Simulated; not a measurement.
# LaS (Fm-3m): notebook

The runs below take LaS through single point, with PBE.

Everything below comes from runs of the program. Logs are shortened: lines on timing, memory, paths and dates and some standing lists are left out, and cuts for length are marked.

### 1 The crystal as given

It takes space group Fm-3m (No. 225, cubic). Conventional cell: a = 5.854 Å, b = 5.854 Å, c = 5.854 Å, α = 90.00°, β = 90.00°, γ = 90.00°. Around La (site symmetry m-3m) lie 6 S at 2.93 Å. S (site symmetry m-3m) is surrounded by 6 La at 2.93 Å.

### 2 Single point, PBE

Contents of input.yaml:

```yaml
crystal:
  lattice:
    - [0.0, 2.927, 2.927]
    - [2.927, 0.0, 2.927]
    - [2.927, 2.927, 0.0]
  atoms:
    - { symbol: La, position: [0.0, 0.0, 0.0] }
    - { symbol: S, position: [0.5, 0.5, 0.5] }
kpoints:
  mp_grid: { grid: [8, 8, 8] }
scf:
  occupations: { method: gaussian, width: 0.027 }
hamiltonian:
  xc: pbe
  pseudopotentials: { kind: all_electron, lapw: { basis_error: 0.001 } }
output:
  forces: true
  stress: true
  eigenvalues: true
```

Potentials or basis: all-electron LAPW, scalar-relativistic.

The run is started by

```
$ dft run input.yaml --threads 2 --pin off --max-ram 6144MiB --backend cpu --events-out ev --progress --plain --runs-dir out
```

What it wrote:

```text
Warning: RAYON_NUM_THREADS=2 ignored (pool sized by the plan → 2); use --threads N
LAPW: plane waves up to 6.643 Å⁻¹, error target 1.0e-3 eV per atom; small_component_spin mean_spin; S in spheres of 1.352 Å, 14 of its electrons in bands, Dirac shells []; La in spheres of 1.575 Å, 29 of its electrons in bands, Dirac shells [] (how accurate: hamiltonian.pseudopotentials.lapw.basis_error, Limitations)
Engine: dft, aarch64-unknown-linux-gnu
Pseudopotentials: kind: all_electron
Pseudopotential: La, LAPW, valence charge 29, lapw/all_electron/scalar/gaussian/La, Koelling and Harmon's equation, gaussian nucleus
Pseudopotential: S, LAPW, valence charge 14, lapw/all_electron/scalar/gaussian/S, Koelling and Harmon's equation, gaussian nucleus
Functional definition: PBE
  parameter kappa = 0.804
  parameter beta = 0.06672455060314922
  exchange = pbe_x(kappa = kappa, mu = beta*pi^2/3)
  correlation = pbe_c(beta = beta)
Crystal: 2 atoms, lattice volume = 50.153 Å³
Basis set: ecut = 168.11301239302756 eV, 259 PW (Γ), exchange–correlation at level 2
Bands: 26, of which v1, the nominal top of the filled ones, is band 22 counted from 1 (21 counted from 0)
Symmetry: 48 space group operations
Space group: Fm-3m (ITA 225), of the structure as read, at distance tolerance 3.7e-5 Å
k-points: 29 of 512
Non-local potential: La, projectors of the file, none
Non-local potential: S, projectors of the file, none
Initial density: superposition of atomic densities (chi_scale 0.1, normalization cell, long waves kept (reshape's long-wave potential 0.00 eV rms))
Initial wavefunctions: plane waves of lowest kinetic energy (no species holds an atomic orbital)
Functional: x = pbe(κ = 0.804, μ = 0.2195149727645171), c = pbe(β = 0.06672455060314922)
iter 1 solved again at ethr=1.23e-3 eV; its pass at ethr=1.00e-1 eV (dr2=5.30e-1 eV) is discarded
SCF iter   1: F=—  HF=-241975.372907 eV  |F-HF|=—  |Δ(HF+E_count)|=         —  Δρ=2.26e-2  dr2=5.30e-1  ethr=1.23e-3  ⟨swp⟩=2.0  Hψ=4917  notcnv=0
preconditioner: auto → Kerker (q_TF=auto, 2.659 Å⁻¹)  [metal: Δε(μ)=0.017 eV  Ē_g=11.844 eV  σ=0.027 eV  W_gap=0.32  n_scr=14 (ndim 8)  ℏωp=20.3 eV  f_vac=0.000  D(μ)=4.11/eV (n_scr^D=58)]
SCF iter   2: F=—  HF=-241975.234867 eV  |F-HF|=—  |Δ(HF+E_count)|=   1.38e-1  Δρ=1.36e-2  dr2=2.00e-1  ethr=1.23e-3  ⟨swp⟩=2.0  Hψ=2596  notcnv=0
SCF iter   3: F=—  HF=-241975.213968 eV  |F-HF|=—  |Δ(HF+E_count)|=   2.09e-2  Δρ=7.69e-3  dr2=6.65e-2  ethr=4.66e-4  ⟨swp⟩=2.0  Hψ=2451  notcnv=0
iter 4 solved again at ethr=2.84e-6 eV; its pass at ethr=1.55e-4 eV (dr2=1.22e-3 eV) is discarded
SCF iter   4: F=—  HF=-241975.213405 eV  |F-HF|=—  |Δ(HF+E_count)|=         —  Δρ=1.69e-3  dr2=1.22e-3  ethr=2.84e-6  ⟨swp⟩=2.0  Hψ=4109  notcnv=0
the basis was enlarged: its passes take 140.0 KiB over the memory plan, 2 of 2 planned eigensolver slots
SCF iter   5: F=—  HF=-241975.212697 eV  |F-HF|=—  |Δ(HF+E_count)|=   7.08e-4  Δρ=4.97e-4  dr2=2.29e-4  ethr=2.84e-6  ⟨swp⟩=3.0  Hψ=2710  notcnv=0
SCF iter   6: F=—  HF=-241975.212256 eV  |F-HF|=—  |Δ(HF+E_count)|=   4.41e-4  Δρ=3.00e-4  dr2=4.19e-5  ethr=5.32e-7  ⟨swp⟩=2.8  Hψ=2545  notcnv=0
SCF iter   7: F=—  HF=-241975.212290 eV  |F-HF|=—  |Δ(HF+E_count)|=   3.41e-5  Δρ=8.02e-5  dr2=3.30e-6  ethr=9.75e-8  ⟨swp⟩=3.0  Hψ=2540  notcnv=0
SCF iter   8: F=—  HF=-241975.212293 eV  |F-HF|=—  |Δ(HF+E_count)|=   3.17e-6  Δρ=2.12e-5  dr2=4.12e-7  ethr=7.68e-9  ⟨swp⟩=3.0  Hψ=2579  notcnv=0
SCF iter   9: F=-241975.212293 eV  HF=-241975.212293 eV  |F-HF|=3.65e-8  |Δ(HF+E_count)|=   2.76e-8  Δρ=8.50e-6  dr2=7.63e-8  ethr=9.58e-10  ⟨swp⟩=2.7  Hψ=2499  notcnv=0
SCF 1 converged in 9 iterations: F = -241975.212293 eV  dr2 = 7.63e-8
SCF converged after 9 iterations
Free energy (F): -241975.212293 eV
Harris-Foulkes:  -241975.212293 eV  (|F-HF|=3.65e-8)
Internal energy: -241975.211170 eV  (E = F + TS)
E sigma→0 (E₀):  -241975.211732 eV
Entropy (-TS):   -0.001123 eV (-0.561 meV/atom)
Fermi energy:    14.344868 eV
--- Per-component energies (eV) ---
  E_band       = -3575.967907
  E_kinetic    = 257742.967492
  E_xc         = -6250.840678
  E_electrostatic = -493467.337984  (all electrons and nuclei)
  E_smearing   = -0.001123  (= −TS)
  E_closure    = 0.000000  (closes the sum)
  E_atoms      = -241961.938862  (free atoms, spherical and without spin; not in F)
  Σ components = -241975.212293   (vs F -241975.212293, Δ=0.00e0)
  Basis errors (estimates in eV, not in F): energy 4.1e-4 per atom: plane waves 3.7e-4 (2.1e-4 summed), levels above the bands 0.0e0, relativity 2.6e-8, radial functions 4.0e-5, core shells 1.2e-11; eigenvalues (radial functions only) 8.3e-7; not estimated: angular momenta, meshes, grids; target (lapw.basis_error) 1.0e-3; muffin-tin radii S 1.352 Å, La 1.575 Å
--- Forces (eV/Å), atoms counted from 1 ---
  atom   1  La    -0.00000000     0.00000000     0.00000000
  atom   2  S      0.00000000    -0.00000000     0.00000000
  max |Σ_I F_I| component: 1.51e-30 eV/Å
--- Stress (GPa, compression-positive) ---
        1.271649       0.000000       0.000000
        0.000000       1.271649      -0.000000
        0.000000      -0.000000       1.271649
  P = ⅓ Tr σ = 1.2716 GPa (12.716 kbar)
--- Band table (eV; the first three rows and the last of 29) ---
  k-point 0: bands = ["-245.3303", "-192.1049", "-178.9203", "-178.9203", "-178.9203", "-136.8762", "-136.8762", "-136.8762", "-82.9238", "-82.9238", "-82.9238", "-82.9234", "-82.9234", "-18.7458", "-2.2589", "-2.2589", "-2.2589", "0.3949", "11.0416", "11.0416", "11.0416", "14.5193", "14.5193", "14.5193", "15.4860", "15.4860"]
  k-point 1: bands = ["-245.3303", "-192.1049", "-178.9203", "-178.9203", "-178.9203", "-136.8762", "-136.8762", "-136.8762", "-82.9238", "-82.9238", "-82.9238", "-82.9234", "-82.9234", "-18.7347", "-2.5064", "-2.2674", "-2.2674", "0.6798", "10.5395", "10.7383", "10.7383", "14.4515", "14.7360", "14.7360", "15.7827", "15.7827"]
  k-point 2: bands = ["-245.3303", "-192.1049", "-178.9203", "-178.9203", "-178.9203", "-136.8762", "-136.8762", "-136.8762", "-82.9238", "-82.9238", "-82.9238", "-82.9234", "-82.9234", "-18.7075", "-2.9762", "-2.2876", "-2.2876", "1.2468", "9.6001", "10.1693", "10.1693", "14.5833", "15.2536", "15.2536", "16.0452", "16.0452"]
  k-point 28: bands = ["-245.3303", "-192.1049", "-178.9203", "-178.9203", "-178.9203", "-136.8762", "-136.8762", "-136.8762", "-82.9238", "-82.9238", "-82.9238", "-82.9234", "-82.9234", "-18.6451", "-2.7617", "-2.7494", "-2.7494", "1.0717", "9.5889", "10.5561", "10.5561", "14.7754", "14.7754", "16.0426", "16.0426", "16.1029"]
```

Run time: 3.4 s. Hardware: 2 threads of Arm Neoverse V2, shared host; peak memory 0.27 GiB.

What came out:

* Free energy: -241975.2123 eV
* Pressure: 1.3 GPa
* Band gap on the k mesh: none (metal or under the smearing width)

Spin-orbit coupling is left out, which matters for the levels of La.

### 3 Single point, PBE

input.yaml: that of step 2 with these lines changed.

```diff
@@ -11,3 +11,3 @@
 scf:
-  occupations: { method: gaussian, width: 0.027 }
+  occupations: { method: gaussian, width: 0.016 }
 hamiltonian:
```

Potentials or basis: all-electron LAPW, scalar-relativistic.

The run is started by

```
$ dft run input.yaml --threads 2 --pin off --max-ram 6144MiB --backend cpu --events-out ev --progress --plain --runs-dir out
```

What it wrote:

```text
Warning: RAYON_NUM_THREADS=2 ignored (pool sized by the plan → 2); use --threads N
LAPW: plane waves up to 6.643 Å⁻¹, error target 1.0e-3 eV per atom; small_component_spin mean_spin; S in spheres of 1.352 Å, 14 of its electrons in bands, Dirac shells []; La in spheres of 1.575 Å, 29 of its electrons in bands, Dirac shells [] (how accurate: hamiltonian.pseudopotentials.lapw.basis_error, Limitations)
Engine: dft, aarch64-unknown-linux-gnu
Pseudopotentials: kind: all_electron
Pseudopotential: La, LAPW, valence charge 29, lapw/all_electron/scalar/gaussian/La, Koelling and Harmon's equation, gaussian nucleus
Pseudopotential: S, LAPW, valence charge 14, lapw/all_electron/scalar/gaussian/S, Koelling and Harmon's equation, gaussian nucleus
Functional definition: PBE
  parameter kappa = 0.804
  parameter beta = 0.06672455060314922
  exchange = pbe_x(kappa = kappa, mu = beta*pi^2/3)
  correlation = pbe_c(beta = beta)
Crystal: 2 atoms, lattice volume = 50.153 Å³
Basis set: ecut = 168.11301239302756 eV, 259 PW (Γ), exchange–correlation at level 2
Bands: 26, of which v1, the nominal top of the filled ones, is band 22 counted from 1 (21 counted from 0)
Symmetry: 48 space group operations
Space group: Fm-3m (ITA 225), of the structure as read, at distance tolerance 3.7e-5 Å
k-points: 29 of 512
Non-local potential: La, projectors of the file, none
Non-local potential: S, projectors of the file, none
Initial density: superposition of atomic densities (chi_scale 0.1, normalization cell, long waves kept (reshape's long-wave potential 0.00 eV rms))
Initial wavefunctions: plane waves of lowest kinetic energy (no species holds an atomic orbital)
Functional: x = pbe(κ = 0.804, μ = 0.2195149727645171), c = pbe(β = 0.06672455060314922)
iter 1 solved again at ethr=1.23e-3 eV; its pass at ethr=1.00e-1 eV (dr2=5.30e-1 eV) is discarded
SCF iter   1: F=—  HF=-241975.372377 eV  |F-HF|=—  |Δ(HF+E_count)|=         —  Δρ=2.26e-2  dr2=5.30e-1  ethr=1.23e-3  ⟨swp⟩=2.0  Hψ=4917  notcnv=0
preconditioner: auto → none  [insulator: Δε(μ)=0.017 eV  Ē_g=11.844 eV  σ=0.016 eV  W_gap=0.52  n_scr=14 (ndim 8)  ℏωp=20.3 eV  f_vac=0.000  D(μ)=4.77/eV (n_scr^D=58)  ε∞_Penn≈3.9]
iter 2 solved again at ethr=3.07e-5 eV; its pass at ethr=1.23e-3 eV (dr2=1.32e-2 eV) is discarded
SCF iter   2: F=—  HF=-241975.230327 eV  |F-HF|=—  |Δ(HF+E_count)|=   1.42e-1  Δρ=4.78e-3  dr2=1.32e-2  ethr=3.07e-5  ⟨swp⟩=2.4  Hψ=4334  notcnv=0
SCF iter   3: F=—  HF=-241975.212249 eV  |F-HF|=—  |Δ(HF+E_count)|=   1.81e-2  Δρ=3.99e-3  dr2=1.58e-2  ethr=3.07e-5  ⟨swp⟩=3.2  Hψ=2823  notcnv=0
SCF iter   4: F=—  HF=-241975.211887 eV  |F-HF|=—  |Δ(HF+E_count)|=         —  Δρ=1.69e-3  dr2=2.62e-3  ethr=3.07e-5  ⟨swp⟩=2.3  Hψ=2617  notcnv=0
the basis was enlarged: its passes take 140.0 KiB over the memory plan, 2 of 2 planned eigensolver slots
SCF iter   5: F=—  HF=-241975.211876 eV  |F-HF|=—  |Δ(HF+E_count)|=   1.10e-5  Δρ=3.33e-4  dr2=9.06e-5  ethr=6.10e-6  ⟨swp⟩=2.0  Hψ=2501  notcnv=0
SCF iter   6: F=—  HF=-241975.211899 eV  |F-HF|=—  |Δ(HF+E_count)|=   2.29e-5  Δρ=3.76e-5  dr2=8.94e-7  ethr=2.11e-7  ⟨swp⟩=2.6  Hψ=2493  notcnv=0
SCF iter   7: F=-241975.211900 eV  HF=-241975.211900 eV  |F-HF|=1.22e-8  |Δ(HF+E_count)|=   9.85e-7  Δρ=3.43e-6  dr2=3.98e-9  ethr=2.08e-9  ⟨swp⟩=3.0  Hψ=2561  notcnv=0
SCF 1 converged in 7 iterations: F = -241975.211900 eV  dr2 = 3.98e-9
SCF converged after 7 iterations
Free energy (F): -241975.211900 eV
Harris-Foulkes:  -241975.211900 eV  (|F-HF|=1.22e-8)
Internal energy: -241975.211415 eV  (E = F + TS)
E sigma→0 (E₀):  -241975.211658 eV
Entropy (-TS):   -0.000484 eV (-0.242 meV/atom)
Fermi energy:    14.345175 eV
--- Per-component energies (eV) ---
  E_band       = -3575.977409
  E_kinetic    = 257742.975793
  E_xc         = -6250.839867
  E_electrostatic = -493467.347341  (all electrons and nuclei)
  E_smearing   = -0.000484  (= −TS)
  E_closure    = 0.000000  (closes the sum)
  E_atoms      = -241961.938862  (free atoms, spherical and without spin; not in F)
  Σ components = -241975.211900   (vs F -241975.211900, Δ=0.00e0)
  Basis errors (estimates in eV, not in F): energy 4.1e-4 per atom: plane waves 3.8e-4 (2.1e-4 summed), levels above the bands 0.0e0, relativity 2.6e-8, radial functions 4.0e-5, core shells 1.2e-11; eigenvalues (radial functions only) 8.3e-7; not estimated: angular momenta, meshes, grids; target (lapw.basis_error) 1.0e-3; muffin-tin radii S 1.352 Å, La 1.575 Å
--- Forces (eV/Å), atoms counted from 1 ---
  atom   1  La    -0.00000000     0.00000000     0.00000000
  atom   2  S      0.00000000    -0.00000000     0.00000000
  max |Σ_I F_I| component: 1.05e-30 eV/Å
--- Stress (GPa, compression-positive) ---
        1.271906       0.000000       0.000000
        0.000000       1.271906       0.000000
        0.000000       0.000000       1.271906
  P = ⅓ Tr σ = 1.2719 GPa (12.719 kbar)
--- Band table (eV; the first three rows and the last of 29) ---
  k-point 0: bands = ["-245.3304", "-192.1057", "-178.9203", "-178.9203", "-178.9203", "-136.8770", "-136.8770", "-136.8770", "-82.9238", "-82.9238", "-82.9238", "-82.9234", "-82.9234", "-18.7458", "-2.2589", "-2.2589", "-2.2589", "0.3945", "11.0414", "11.0414", "11.0414", "14.5193", "14.5193", "14.5193", "15.4859", "15.4859"]
  k-point 1: bands = ["-245.3304", "-192.1057", "-178.9203", "-178.9203", "-178.9203", "-136.8770", "-136.8770", "-136.8770", "-82.9238", "-82.9238", "-82.9238", "-82.9234", "-82.9234", "-18.7346", "-2.5064", "-2.2673", "-2.2673", "0.6795", "10.5393", "10.7380", "10.7380", "14.4515", "14.7360", "14.7360", "15.7826", "15.7826"]
  k-point 2: bands = ["-245.3304", "-192.1057", "-178.9203", "-178.9203", "-178.9203", "-136.8770", "-136.8770", "-136.8770", "-82.9238", "-82.9238", "-82.9238", "-82.9234", "-82.9234", "-18.7075", "-2.9762", "-2.2876", "-2.2876", "1.2465", "9.5999", "10.1691", "10.1691", "14.5832", "15.2536", "15.2536", "16.0452", "16.0452"]
  k-point 28: bands = ["-245.3304", "-192.1057", "-178.9203", "-178.9203", "-178.9203", "-136.8770", "-136.8770", "-136.8770", "-82.9238", "-82.9238", "-82.9238", "-82.9234", "-82.9234", "-18.6451", "-2.7617", "-2.7493", "-2.7493", "1.0713", "9.5887", "10.5559", "10.5559", "14.7753", "14.7753", "16.0426", "16.0426", "16.1029"]
```

It took 3 s on 2 threads of Arm Neoverse V2, shared host; peak memory 0.27 GiB.

Results:

```yaml
Free_energy: -241975.2119 eV
Pressure: 1.3 GPa
Band_gap_on_the_k_mesh: none (metal or under the smearing width)
```

The run has no spin-orbit coupling, so splittings on La are missing.
